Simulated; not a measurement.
## Polymorphs of YZn

The calculation used an electronic-structure code, DFT PBE, scalar-relativistic, plane waves, PAW. Settings: cutoff 420 eV, Γ-centred meshes no coarser than 0.19 Å⁻¹ for metals and 0.3 Å⁻¹ for insulators (2π included), Gaussian smearing.

These are static lattice energies at zero pressure. Larger cells and other orderings weren't all tried, so the list isn't exhaustive. The k mesh leaves about 4 meV/atom of noise in metals. No run is spin-polarised.

```
#            started from         space group  atoms  V (Å³/atom)  ΔE (meV/atom)  gap on mesh (eV)
1           database cell     Pm-3m (No. 221)      2         22.9              0              0.00
2  wurtzite type, changed  P6_3/mmc (No. 194)      4         31.6            722              0.00
```

The lowest structure: Space group Pm-3m (No. 221), cubic, a = 3.580 Å. Y is coordinated by 8 Zn at 3.10 Å and 6 Y at 3.58 Å; around Zn lie 8 Y at 3.10 Å and 6 Zn at 3.58 Å. Its energy against the elements is -0.37 eV/atom. Energies over the elements count from the lowest elemental structures computed at the same level, with no empirical corrections.

```xyz
2
Lattice="3.5802 0.0000 0.0000 0.0000 3.5802 0.0000 0.0000 0.0000 3.5802" Properties=species:S:1:pos:R:3 pbc="T T T"
Y     1.7901    1.7901    1.7901
Zn    0.0000    0.0000    0.0000
```

The second: Space group P6_3/mmc (No. 194), hexagonal, a = 4.982 Å, c = 5.879 Å. Y has 5 Zn at 2.88–2.94 Å; Zn has 5 Y at 2.88–2.94 Å.

Timing: 7 of the runs behind this (inputs of 2 to 4 atoms) took 7.2 to 64 s of wall time each (median 14 s), on 1 to 2 threads of Arm Neoverse V1 or Intel Xeon 6975P-C (Granite Rapids), where recorded. Launch command of the longest: `dft run input.yaml --threads 1 --pin off --max-ram 2560MiB --backend cpu --events-out ev --progress --plain --runs-dir out`. Some hosts were shared, so the times are rough. The program was a development build.
